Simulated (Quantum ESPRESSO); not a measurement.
YI under changes of volume

One of the cells (37.540 Å³/atom); the others are scaled copies at fixed shape and fractional positions:

```
CELL_PARAMETERS angstrom
3.95597 0.00000 0.00000
-1.97799 3.42597 0.00000
0.00000 0.00000 11.07948
ATOMIC_POSITIONS crystal
I 0.66667 0.33333 0.18002
I 0.33333 0.66667 0.81998
Y 0.33333 0.66667 0.37327
Y 0.66667 0.33333 0.62673
```

The cell comes from a database or a generator and needn't be the stable form of this composition.

```yaml
Program: Quantum ESPRESSO 7.5
Functional: PBE
Potentials_or_basis: SSSP 1.3 efficiency PBE
Cutoff: 748 eV
Density_cutoff: 5987 eV
k_mesh: 8 × 8 × 3
Occupations: fermi-dirac, width 0.05 eV
Spin: no spin polarisation
```

```csv
volume (Å³/atom),energy over the lowest point (meV/atom),pressure (GPa),largest force (eV/Å)
35.288,14.68,2.3,0.334
36.039,5.94,1.4,0.195
36.789,1.17,0.6,0.097
37.540,0.00,-0.1,0.137
38.291,?,?,?
39.042,7.10,-1.4,0.265
39.793,14.76,-1.9,0.359
```

Question: What does the run at 38.291 Å³/atom give?

Answer: Energy over the lowest point 2.08 meV/atom; pressure -0.8 GPa; largest force 0.170 eV/Å.

Worked out: A Birch-Murnaghan fit of order 3 (a polynomial in V^(-2/3)) to the other rows has its minimum at 37.42 Å³/atom with B0 = V·E''(V) = 35 GPa and B' = 4.1 at fixed shape and positions, which overstates the stiffness. It gives 2.08 meV/atom at 38.291 Å³/atom, against the run's 2.08, and -dE/dV = -0.8 GPa, against -0.8.

Energies are extrapolated to zero smearing.

Caveats: this functional lacks dispersion, which binds the layers, so the pressure and a relaxed spacing across them are unreliable.

Run times: 7 timed runs behind this (PBE single point; inputs of 4 atoms) took 2 to 2.2 min of wall time each (median 2.1 min), on 2 threads of Arm Neoverse V1. Launch command: `OMP_NUM_THREADS=2 pw.x -in pw.in > pw.out`. The hosts were shared with other jobs.
